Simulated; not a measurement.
## VIr under changes of volume

One of the cells (13.674 Å³/atom); the others are scaled copies at fixed shape and fractional positions:

```xyz
4
Lattice="2.8955 -3.3780 0.0000 2.8955 3.3780 0.0000 0.0000 0.0000 2.7960" Properties=species:S:1:pos:R:3 pbc="T T T"
Ir    2.8955    1.8917    1.3980
Ir    2.8955   -1.8917    1.3980
V     4.1695    0.0000    0.0000
V     1.6215    0.0000    0.0000
```

| Item | Value |
| --- | --- |
| Program | unnamed code |
| Functional | PBE |
| Potentials or basis | built-in PAW |
| Cutoff | 420 eV (not typed: the program's choice for these potentials) |
| k mesh | 6 × 6 × 9 |
| Occupations | fermi-dirac, width 0.05 eV |
| Spin | collinear spin, ferromagnetic start |
| Starting moments | [0.6, 0.6, 2.0, 2.0] μB |

```csv
volume (Å³/atom),energy over the lowest point (meV/atom),pressure (GPa),moment (μB per cell),largest force (eV/Å)
12.853,71.84,24.6,0.38,1.473
13.127,36.56,16.9,0.39,1.370
13.400,13.68,10.1,0.40,1.274
13.674,1.88,3.9,0.41,1.183
13.947,0.00,-1.5,0.43,1.097
14.221,?,?,?,?
14.494,21.91,-10.8,0.47,0.936
```

Question: What does the run at 14.221 Å³/atom give?

Answer: Energy over the lowest point 6.99 meV/atom; pressure -6.4 GPa; moment 0.45 μB per cell; largest force 1.015 eV/Å.

Worked out: A Birch-Murnaghan fit of order 3 (a polynomial in V^(-2/3)) to the other rows has its minimum at 13.86 Å³/atom with B0 = V·E''(V) = 272 GPa and B' = 4.6 at fixed shape and positions, which overstates the stiffness. It gives 6.99 meV/atom at 14.221 Å³/atom, against the run's 6.99, and -dE/dV = -6.5 GPa, against -6.4. A parabola through the other rows of the moment, of slope 0.0753 μB per Å³/atom there, gives 0.45 μB, against the run's 0.45.

Energies are extrapolated to zero smearing.

Caveats: the starting moments weren't kept; forces of over 1 eV/Å show positions far from the minimum, so gaps and moduli don't describe the material at rest (some runs).

Timing: 7 timed runs behind this (PBE single point; inputs of 4 atoms) needed 8.3 to 24 s of wall time each (median 9.1 s), on 2 threads of Arm Neoverse V2. Launch command: `dft run input.yaml --threads 2 --pin off --max-ram 5120MiB --backend cpu --events-out ev --progress --plain --runs-dir out`. The hosts were shared, so the times are rough. The program was a development build.
